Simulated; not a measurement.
Crystal: CaMn2P2.

```
Mn Ca P
1.0
     3.79455    0.00000    0.00000
    -1.89728    3.28618    0.00000
     0.00000    0.00000    6.78174
Mn Ca P
2 1 2
Direct
  0.66667 0.33333 0.38335
  0.33333 0.66667 0.61665
  0.00000 0.00000 0.00000
  0.33333 0.66667 0.28199
  0.66667 0.33333 0.71801
```

The cell is a database's computed one.

```yaml
Program: an electronic-structure code
Task: relaxation of cell and atoms
Functional: PBEsol
Potentials_or_basis: built-in PAW
Cutoff: "420 eV (not typed: the program's choice for these potentials)"
k_mesh: 8 × 8 × 4
Occupations: fermi-dirac, width 0.05 eV
Spin: collinear spin, ferromagnetic start
Starting_moments: "[4.0, 4.0, 0.0, 0.0, 0.0] μB"
```

At the start: volume 16.91 Å³/atom.

Task: How do energy, volume and symmetry change on relaxing?

Result: It ends after 6 steps and the volume is 16.10 Å³/atom (-4.8 %); space group P-3m1 (No. 164, to 0.05 Å); moment 3.41 μB per cell.

The path:
| step | energy change (eV) | largest force (eV/Å) | volume (Å³) |
| --- | --- | --- | --- |
| 1 | 0.0000 | 0.3174 | 84.57 |
| 2 | -0.0560 | 0.3794 | 80.79 |
| 3 | -0.0713 | 0.0829 | 80.40 |
| 4 | -0.0724 | 0.0192 | 80.52 |
| 5 | -0.0725 | 0.0048 | 80.48 |
| 6 | -0.0719 | 0.0048 | 80.48 |

Final structure:
```xyz
5
Lattice="3.7279 0.0000 0.0000 -1.8639 3.2284 0.0000 0.0000 0.0000 6.6874" Properties=species:S:1:pos:R:3 pbc="T T T"
Mn    1.8639    1.0761    2.5654
Mn    0.0000    2.1523    4.1220
Ca    0.0000    0.0000    0.0000
P     0.0000    2.1523    1.8924
P     1.8639    1.0761    4.7950
```

Caveat: the plane-wave basis is chosen anew once the cell has moved, so the energies of steps on either side of that aren't comparable; only a ferromagnetic start was run, and an antiferromagnetic order may lie lower in energy; the PAW data sets come from PBE, with cores solved anew for the run's functional, which leaves a small shift of forces and pressure.

Time and hardware: the PBEsol cell relaxation behind this (5 atoms in its input) took 83 s of wall time on 2 threads of Intel Xeon at 2.5 GHz (Skylake/Cascade Lake), with a peak memory of 0.52 GiB. The command was `dft run input.yaml --threads 2 --pin off --max-ram 5632MiB --backend cpu --events-out ev --progress --plain --runs-dir out`. The host was shared, and the program was a development build.
